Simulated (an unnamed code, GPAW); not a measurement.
HgC$_{2}$S$_{2}$N$_{2}$: GLLB-SC, run from Python

These are simulated results from GPAW 26.7.0, not measurements. The cell began as a measured structure and was relaxed with r2SCAN+rVV10 in plane waves (unnamed code). All runs are without spin polarisation.

It is monoclinic, C2/m (No. 12); conventional cell a = 10.731 Å, b = 3.946 Å, c = 6.335 Å, β = 94.0°, 19.12 Å³ an atom. Around Hg lie 2 S at 2.43 Å and 4 N at 2.68 Å; around C lie 1 N at 1.17 Å and 1 S at 1.65 Å; around S lie 1 C at 1.65 Å and 1 Hg at 2.43 Å; around N lie 1 C at 1.17 Å and 2 Hg at 2.68 Å.

GLLB-SC is a model potential. Its fundamental gap is the Kohn-Sham gap plus a derivative discontinuity, which the script evaluates at the band edges among the listed k points. Its total energy isn't variational and serves nothing here.

Input script:

```python
import json
from ase import Atoms
from gpaw import GPAW, PW, FermiDirac

atoms = Atoms(['Hg', 'C', 'C', 'S', 'S', 'N', 'N'],
              cell=[[5.36521415, -1.9730192, 0.06258816], [5.36521415, 1.9730192, 0.06258816], [-0.51044396, 0.0, 6.31462848]],
              scaled_positions=[[0.0, 0.0, 0.0], [0.26472868, 0.26472868, 0.22265572], [0.73527132, 0.73527132, 0.77734428], [0.129510815, 0.129510815, 0.330948213], [0.870489185, 0.870489185, 0.669051787], [0.362389602, 0.362389602, 0.150842556], [0.637610398, 0.637610398, 0.849157444]],
              pbc=True)
calc = GPAW(mode=PW(400), xc='GLLBSC', kpts={'size': (4, 4, 4), 'gamma': True},
            occupations=FermiDirac(0.02), maxiter=100, legacy_gpaw=True, txt='gpaw.txt')
atoms.calc = calc
res = {'energy': atoms.get_potential_energy(force_consistent=True)}
res['electrons'] = calc.get_number_of_electrons()
res['k'] = calc.get_ibz_k_points().tolist()
res['levels'] = [calc.get_eigenvalues(kpt=i).tolist() for i in range(len(res['k']))]
points = [[0.0, 0.0, 0.0], [-0.283966, 0.283966, 0.0], [-0.716034, -0.283966, 0.0], [-0.5, -0.5, 0.0], [-0.5, -0.5, 0.5], [-0.720001, -0.279999, 0.5], [-0.279999, 0.279999, 0.5], [0.0, 0.0, 0.5], [-0.5, 0.0, 0.5]]
bands = calc.fixed_density(kpts=points, symmetry='off', nbands=round(res['electrons']) // 2 + 6, convergence={'bands': -2}, txt='bands.txt')
res['points'] = [bands.get_eigenvalues(kpt=i).tolist() for i in range(len(points))]
homo, lumo = bands.get_homo_lumo()
potential = calc.hamiltonian.xc.response.calculate_discontinuity_potential(homo, lumo)
res['discontinuity'] = bands.hamiltonian.xc.response.calculate_discontinuity(potential)
json.dump(res, open('results.json', 'w'))
print('free energy (eV):', round(res['energy'], 5))
```

Command: `python run.py`.

The log gpaw.txt, trimmed of paths, versions and times, then the last line on the terminal. An iter line gives the energy in eV and the logarithms of the changes of orbitals (plane waves alone) and density (c: converged):

```
___ ___ ___ _ _ _
 |   |   |_  | | | |

 | | | | | . | | | |

 |__ |  _|___|_____|  26.7.0
 |___|_|

Input parameters:
  kpts: {gamma: True,
         size: (4, 4, 4)}
  maxiter: 100
  mode: {ecut: 400.0,
         name: pw}
  occupations: {fixmagmom: False,
                name: fermi-dirac,
                width: 0.02}
  xc: GLLBSC

System changes: positions, numbers, cell, pbc, initial_charges, initial_magmoms

Initialize ...

species:
  Hg:
    name:    Mercury
    Z:       80.0
    valence: 18
    core:    62
    charge:  0.0  # [|e|]
    compensation charges:
      type: gauss
      rc: 0.41  # [Å]
      lmax: 2
    cutoffs:
      filter: 2.17  # [Å]
      core: 2.06  # [Å]
    projectors
    | kind |    occ | energy [eV] | rcut [Å] |

    |------|--------|-------------|----------|

    |   6s |  2.000 |      -9.684 |    1.307 |

    |   5p |  6.000 |     -69.468 |    1.291 |

    |   6p |  0.000 |      -3.089 |    1.291 |

    |   5d | 10.000 |     -13.011 |    1.302 |

    |    s |        |      17.527 |    1.307 |

    |    d |        |      14.201 |    1.302 |

    Using partial waves for Hg as LCAO basis

  C:
    name:    Carbon
    Z:       6.0
    valence: 4
    core:    2
    charge:  0.0  # [|e|]
    compensation charges:
      type: gauss
      rc: 0.20  # [Å]
      lmax: 2
    cutoffs:
      filter: 1.14  # [Å]
      core: 1.14  # [Å]
    projectors
    | kind |    occ | energy [eV] | rcut [Å] |

    |------|--------|-------------|----------|

    |   2s |  2.000 |     -16.165 |    0.635 |

    |   2p |  2.000 |      -7.173 |    0.635 |

    |    s |        |      11.046 |    0.635 |

    |    p |        |      20.038 |    0.635 |

    |    d |        |       0.000 |    0.635 |

    Using partial waves for C as LCAO basis

  S:
    name:    Sulfur
    Z:       16.0
    valence: 6
    core:    10
    charge:  0.0  # [|e|]
    compensation charges:
      type: gauss
      rc: 0.24  # [Å]
      lmax: 2
    cutoffs:
      filter: 1.77  # [Å]
      core: 1.66  # [Å]
    projectors
    | kind |    occ | energy [eV] | rcut [Å] |

    |------|--------|-------------|----------|

    |   3s |  2.000 |     -20.260 |    0.974 |

    |   3p |  4.000 |     -10.120 |    0.979 |

    |    s |        |       6.952 |    0.974 |

    |    p |        |      17.091 |    0.979 |

    |    d |        |       0.000 |    0.900 |

    Using partial waves for S as LCAO basis

  N:
    name:    Nitrogen
    Z:       7.0
    valence: 5
    core:    2
    charge:  0.0  # [|e|]
    compensation charges:
      type: gauss
      rc: 0.18  # [Å]
      lmax: 2
    cutoffs:
      filter: 1.11  # [Å]
      core: 0.96  # [Å]
    projectors
    | kind |    occ | energy [eV] | rcut [Å] |

    |------|--------|-------------|----------|

    |   2s |  2.000 |     -22.351 |    0.603 |

    |   2p |  3.000 |     -10.227 |    0.529 |

    |    s |        |       4.860 |    0.603 |

    |    p |        |      16.985 |    0.529 |

    |    d |        |       0.000 |    0.577 |

    Using partial waves for N as LCAO basis

Reference energy: -559690.317035  # eV

Spin-paired calculation

Convergence criteria:
 Maximum [total energy] change in last 3 cyles: 0.0005 eV / valence electron
[... 8 lines left out ...]
  ( 1  0  0)  ( 0  1  0)  ( 0 -1  0)  (-1  0  0)
  ( 0  1  0)  ( 1  0  0)  (-1  0  0)  ( 0 -1  0)
  ( 0  0  1)  ( 0  0  1)  ( 0  0 -1)  ( 0  0 -1)

64 k-points: 4 x 4 x 4 Monkhorst-Pack grid + [1/8,1/8,1/8]
24 k-points in the irreducible part of the Brillouin zone
       k-points in crystal coordinates                weights
   0:     0.00000000    0.00000000    0.00000000          1/64
   1:     0.00000000    0.00000000    0.25000000          2/64
   2:     0.00000000    0.00000000    0.50000000          1/64
   3:     0.25000000   -0.25000000    0.00000000          2/64
   4:     0.25000000   -0.25000000    0.25000000          4/64
   5:     0.25000000   -0.25000000    0.50000000          2/64
   6:     0.25000000    0.00000000   -0.25000000          4/64
   7:     0.25000000    0.00000000    0.00000000          4/64
   8:     0.25000000    0.00000000    0.25000000          4/64
   9:     0.25000000    0.00000000    0.50000000          4/64
          ...
  23:     0.50000000    0.50000000    0.50000000          1/64

Wave functions: Plane wave expansion
  Cutoff energy: 400.000 eV
  Number of coefficients (min, max): 2414, 2450
  Pulay-stress correction: 0.000000 eV/Ang^3 (de/decut=0.000000)
  Using FFTW library
  ScaLapack parameters: grid=1x1, blocksize=None
  Wavefunction extrapolation:
    Improved wavefunction reuse through dual PAW basis

Occupation numbers: Fermi-Dirac:
  width: 0.0200  # eV

Eigensolver
   Davidson(niter=2)

Densities:
  Coarse grid: 27*27*30 grid
  Fine grid: 54*54*60 grid
  Total Charge: 0.000000

Density mixing:
  Method: separate
  Backend: msr1
  Linear mixing parameter: 0.05
  old densities: 10
  Width of damping distribution: 1.1
  Damping of long wavelength oscillations: 20

Hamiltonian:
  XC and Coulomb potentials evaluated on a 54*54*60 grid
  Using the GLLBSC Exchange-Correlation functional
  External potential:
    NoExternalPotential

XC parameters: GLLBSC functional being used consists of
  -----------------------------------------------------------------------
  | Weight | Module     | Description                                   |

  -----------------------------------------------------------------------
  |  1.000 | SCREENING  | GGA_X_PBE_SOL with 2 nearest neighbor stencil |

  |  1.000 | RESPONSE   | eps=0.0500 eV                                 |

  |  1.000 | XC         | GGA_C_PBE_SOL with 2 nearest neighbor stencil |

  -----------------------------------------------------------------------

Total number of cores used: 1

Number of atoms: 7
Number of atomic orbitals: 36
Number of bands in calculation: 33
Number of valence electrons: 48
Bands to converge: occupied

... initialized

Initializing position-dependent things.

Density initialized from atomic densities
Creating initial wave functions:
  33 bands from LCAO basis set
Positions:
   0 Hg     0.000000    0.000000    0.000000    ( 0.0000,  0.0000,  0.0000)
   1 C      2.726999    0.000000    1.439126    ( 0.0000,  0.0000,  0.0000)
   2 C      7.492985    0.000000    5.000679    ( 0.0000,  0.0000,  0.0000)
   3 S      1.220776    0.000000    2.106027    ( 0.0000,  0.0000,  0.0000)
   4 S      8.999208    0.000000    4.333778    ( 0.0000,  0.0000,  0.0000)
   5 N      3.811599   -0.000000    0.997877    ( 0.0000,  0.0000,  0.0000)
   6 N      6.408385   -0.000000    5.441928    ( 0.0000,  0.0000,  0.0000)

Unit cell:
           periodic     x           y           z      points  spacing
  1. axis:    yes    5.365214   -1.973019    0.062588    27     0.1371
  2. axis:    yes    5.365214    1.973019    0.062588    27     0.1371
  3. axis:    yes   -0.510444    0.000000    6.314628    30     0.2107

  Lengths:   5.716839   5.716839   6.335226
  Angles:   93.709866  93.709866  40.378751

Effective grid spacing dv^(1/3) = 0.1829

iter:   1   -44.146684
iter:   2   -43.359492   -0.81  -1.00
iter:   3   -40.320875   -0.97  -0.99
iter:   4   -39.631640   -1.34  -1.39
iter:   5   -39.501282   -2.42  -1.46
iter:   6   -39.491292   -2.26  -1.57
iter:   7   -39.484934c  -3.17  -1.95
iter:   8   -39.540896   -3.23  -2.06
iter:   9   -39.607036   -3.71  -2.45
iter:  10   -39.614065   -4.33  -2.94
iter:  11   -39.618424c  -5.15  -3.31
iter:  12   -39.616971c  -5.94  -3.74
iter:  13   -39.617270c  -6.39  -3.96
iter:  14   -39.616970c  -7.02  -4.24c
iter:  15   -39.617050c  -7.72c -4.71c

Converged after 15 iterations.

Energy contributions relative to reference atoms: (reference = -559690.317035)

Kinetic:       +124.171587
Potential:     -114.517228
External:        +0.000000
XC:             -46.818914
Entropy (-ST):   -0.000000
Local:           -2.452495
SIC:             +0.000000
--------------------------
Free energy:    -39.617050
Extrapolated:   -39.617050

GLLBSC response reference energy: 0.09898 eV (from HOMO)

Showing only first 2 kpts
 Kpt  Band  Eigenvalues  Occupancy
  0    22     -0.64288    2.00000
  0    23     -0.01062    2.00000
  0    24      2.75284    0.00000
  0    25      4.69283    0.00000

  1    22     -0.64048    2.00000
  1    23     -0.01831    2.00000
  1    24      3.16028    0.00000
  1    25      4.95526    0.00000

Fermi level: 1.01578

Gap: 2.654 eV
Transition (v -> c):
  (s=0, k=21, n=23, [0.50, 0.50, 0.00]) -> (s=0, k=0, n=24, [0.00, 0.00, 0.00])
Direct/indirect transitions are different
Direct gap: 2.763 eV
Transition at: (s=0, k=0, n=23, [0.00, 0.00, 0.00])

free energy (eV): -39.61705
```

The gap in the log is over the mesh alone; results.json adds the listed points. GLLB-SC gives a gap of 3.72 eV (2.654 eV Kohn-Sham over the listed points plus 1.061 eV discontinuity). On the same cell, plane-wave PBE (unnamed code, 8×8×4 k points and the special points) gives a gap of 2.27 eV and r2SCAN a gap of 2.60 eV; on shared hosts these took about 20 and 44 core-seconds on the 7-atom cell. Spin-orbit coupling, left out in all these runs, can cut or reorder the gap by tenths of an eV, up to about 1 eV with Pb or Bi.

Spin-orbit coupling is left out; in compounds of Pb, Bi, Tl or Hg it can lower a gap by up to about 1 eV, split its edges or invert the bands.
